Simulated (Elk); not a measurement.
Runs of Elk 11.2.3 (patched build) on InPd. It takes space group Pm-3m (No. 221, cubic). Conventional cell: a = 3.272 Å, b = 3.272 Å, c = 3.272 Å, α = 90.00°, β = 90.00°, γ = 90.00°. In (site symmetry m-3m) has 8 Pd at 2.83 Å as nearest neighbours. Pd (site symmetry m-3m) is surrounded by 8 In at 2.83 Å. The cell comes from a database or a generator and needn't be the stable form of this composition.

| task | level | potentials or basis | k mesh | muffin-tin radii | gmaxvr | lmaxapw | nxlo | lorbcnd | rgkmax | mesh quality | gap on the mesh (eV) | V0 of scaled cells (Å³/atom) | B0 (GPa) |
| --- | --- | --- | --- | --- | --- | --- | --- | --- | --- | --- | --- | --- | --- |
| equation of state | LDA | APW+lo converged | 8 × 8 × 8 | Pd 2.51, In 2.51 bohr | 20 | 10 | 2 | yes | 10 | not flagged | - | 16.61 | 156 |
| equation of state | PBEsol | APW+lo converged | 8 × 8 × 8 | Pd 2.51, In 2.51 bohr | 20 | 10 | 2 | yes | 10 | not flagged | - | 17.11 | (a) |
| Wannier functions | LDA | APW+lo | 4 × 4 × 4 | Pd 2.56, In 2.56 bohr | 14 | 9 | - | - | 8 | coarse | none | - | - |
| single point | PBEsol | APW+lo converged | 8 × 8 × 8 | Pd 2.51, In 2.51 bohr | 20 | 10 | 2 | yes | 10 | not flagged | none | - | - |

Alike in all rows: no spin polarisation; cell as given; smearing fermi-dirac 0.05 eV.

Problem. Estimate the missing entries.

Solution. (a) 139.

Caveats: some runs use coarse meshes.

A k mesh can miss the band edges, and the runs leave out spin-orbit coupling on In, Pd.

A gap of «none» marks a metal or a gap under the smearing width.

Not every run made on this cell is shown here.

Cost: 4 timed runs behind this (inputs of 2 atoms) took 37 s to 4.5 min of wall time each, on 2 threads of Arm Neoverse V1 or Arm Neoverse V2. For example: PBEsol single point, 48 s; PBEsol equation of state, 3.5 min; LDA equation of state, 4.5 min. Launch command of the longest: `OMP_NUM_THREADS=2 elk`. Each time covers all that its run computed. The hosts were shared with other jobs.
